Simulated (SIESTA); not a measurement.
Runs of SIESTA 5.4.2 on Cu2Se (Berzelianite). Symmetry: F-43m, No. 216, cubic system. The conventional cell has a = 5.840 Å, b = 5.840 Å, c = 5.840 Å, α = 90.00°, β = 90.00°, γ = 90.00°. Se (site symmetry -43m) has 4 Cu at 2.53 Å as nearest neighbours. Cu (site symmetry -43m) is surrounded by 4 Cu at 2.53 Å. Cu (site symmetry -43m) is surrounded by 4 Se at 2.53 Å and 4 Cu at 2.53 Å. 

| task | potentials or basis | spin | cell | k mesh | broadening (eV) | window from (eV) | window to (eV) | energy points | k mesh for the DOS | energy shift | gap on the mesh (eV) | pressure (GPa) | largest force (eV/Å) |
| --- | --- | --- | --- | --- | --- | --- | --- | --- | --- | --- | --- | --- | --- |
| atomic charges | SPMS 1.0 NC or PseudoDojo by element (PBE files), DZP (energy shift 0.002 Ry) | off | as given | 8 × 8 × 8 | - | - | - | - | - | 0.002 Ry | none | 3.0 | - |
| density of states | PseudoDojo 0.4 standard (PBE files, fully relativistic), DZP (energy shift 0.01 Ry) | non-collinear, ferromagnetic start, SOC | atoms moved at random, drawn with an rms of 0.15 Å | 6 × 6 × 6 | 0.1 eV | -10 eV | 15 eV | 201 | 9 × 9 × 9 | 0.01 Ry | none | 0.6 | 0.95 |
| single point | PseudoDojo 0.4 standard (PBE files), DZP (energy shift 0.002 Ry) | off | atoms moved at random, drawn with an rms of 0.05 Å | 8 × 8 × 8 | - | - | - | - | - | 0.002 Ry | none | 0.6 | 0.44 |
| single point | PseudoDojo 0.4 standard (PBE files), DZP (energy shift 0.002 Ry) | off | as given | 8 × 8 × 8 | - | - | - | - | - | 0.002 Ry | none | (a) | - |

Alike in all rows: level PBE; smearing fermi-dirac 0.05 eV; grid cutoff 800 Ry.

Estimate the missing entries.

(a) 0.4.

Caveats: semicore shells carry a single zeta, which can move pressures by several GPa and volumes by a few percent; the basis of atomic orbitals isn't converged, which shifts pressures, moduli and gaps; the valence orbitals were made in a potential fitted to the semicore shell under them, which widens gaps by tenths of an eV or more (some runs).

A k mesh can miss the band edges, and rows without SOC leave out spin-orbit coupling on Se.

A gap of «none» marks a metal or a gap under the smearing width.

Timing: 4 timed runs behind this (inputs of 3 atoms) took 60 s to 1.7 min of wall time each, on one thread of Arm Neoverse V1. Launch command of the longest: `siesta < Cu2Se.fdf > Cu2Se.out 2>&1`. The hosts were shared with other jobs.
